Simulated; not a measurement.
AlP (P6_3mc) from a database structure, relaxed with r2SCAN. It is hexagonal, P6_3mc (No. 186); a = 3.867 Å, c = 6.352 Å in the conventional setting, 20.56 Å³ an atom. Around Al lie 4 P at 2.37–2.38 Å; around P lie 4 Al at 2.37–2.38 Å.

The axes x, y and z are those of this cell:
```xyz
4
Lattice="3.8666 0.0000 0.0000 -1.9333 3.3486 0.0000 0.0000 0.0000 6.3519" Properties=species:S:1:pos:R:3 pbc="T T T"
Al    0.0000    2.2324    0.0010
Al    1.9333    1.1162    3.1769
P     0.0000    2.2324    2.3809
P     1.9333    1.1162    5.5569
```

Unstrained: With PBE the valence top lies at Γ and the conduction bottom at M, 1.950 eV higher; the smallest vertical gap, at Γ, is 2.408 eV. With r2SCAN the valence top lies at Γ and the conduction bottom at M, 2.299 eV higher; the smallest vertical gap, at Γ, is 2.911 eV. The HSE06 gap is indirect, 2.668 eV (Γ to M), below the direct gap of 3.225 eV at Γ. Meshes: PBE 12×12×4, r2SCAN 12×12×4, HSE06 6×6×4. Strains are changes of length per length. After each strain the atoms were relaxed again with r2SCAN within the symmetry that the strain leaves, so tilts or polar shifts that break it weren't tested; points keep the names that they have in the unstrained zone. Spin-unpolarised throughout; all numbers are computed.

(1) Apply isotropic -1.71 % on every length. How far does the gap move, against the unstrained cell?

(2) Estimate what isotropic -4.32 % on every length does to the gap.

(3) Estimate what uniaxial +1.16 % along z, other directions held does to the gap.

(4) Estimate what uniaxial +5.44 % along y, other directions held does to the gap.

(5) Order the strained cells by their HSE06 gap, smallest first.
A. uniaxial +1.16 % along z, other directions held
B. uniaxial +5.44 % along y, other directions held
C. isotropic -1.71 % on every length
D. isotropic -4.32 % on every length

Answers

(1) PBE: the gap goes from 1.950 to 1.897 eV (-0.053 eV); with r2SCAN the top three valence levels at Γ, grouped 2+1 from the top over 126 meV, become 2+1 over 137 meV. r2SCAN: the gap goes from 2.299 to 2.253 eV (-0.046 eV). HSE06: the gap goes from 2.668 to 2.619 eV (-0.049 eV). The r2SCAN energy rises by 16.1 meV an atom.

(2) PBE: the gap goes from 1.950 to 1.790 eV (-0.160 eV); with r2SCAN the top three valence levels at Γ, grouped 2+1 from the top over 126 meV, become 2+1 over 158 meV. r2SCAN: the gap goes from 2.299 to 2.153 eV (-0.146 eV); the edges move from Γ → M to Γ → K. HSE06: the gap goes from 2.668 to 2.517 eV (-0.151 eV). The r2SCAN energy rises by 111.6 meV an atom.

(3) PBE: the gap goes from 1.950 to 1.988 eV (+0.038 eV); with r2SCAN the top three valence levels at Γ, grouped 2+1 from the top over 126 meV, become 2+1 over 216 meV. r2SCAN: the gap goes from 2.299 to 2.337 eV (+0.038 eV). HSE06: the gap goes from 2.668 to 2.706 eV (+0.038 eV). The r2SCAN energy rises by 1.5 meV an atom.

(4) PBE: the gap goes from 1.950 to 1.599 eV (-0.351 eV); with r2SCAN the top three valence levels at Γ, grouped 2+1 from the top over 126 meV, become 1+1+1 over 308 meV. r2SCAN: the gap goes from 2.299 to 1.919 eV (-0.380 eV). HSE06: the gap goes from 2.668 to 2.293 eV (-0.375 eV). The r2SCAN energy rises by 29.4 meV an atom.

(5) B (2.29 eV), D (2.52 eV), C (2.62 eV), A (2.71 eV).

The meshes of the hybrids are coarse, so their gaps aren't converged to the digits shown.

The splittings at Γ are without spin-orbit coupling, which regroups them where it is of like size or larger.

Wall time of the runs with 4 atoms in the input: PBE single point (5 runs), 2.1 to 5.1 s each; r2SCAN single point (5 runs), 4.9 to 12 s each; HSE06 single point (5 runs), 35 to 63 s each. They ran on 4 threads of Arm Neoverse V1. Launch command: `dft run input.yaml --threads 4 --pin off --max-ram 4608MiB --backend cpu --events-out ev --progress --plain --runs-dir out`. Each time covers all that its run computed. The hosts were shared with other jobs. The program was a development build.
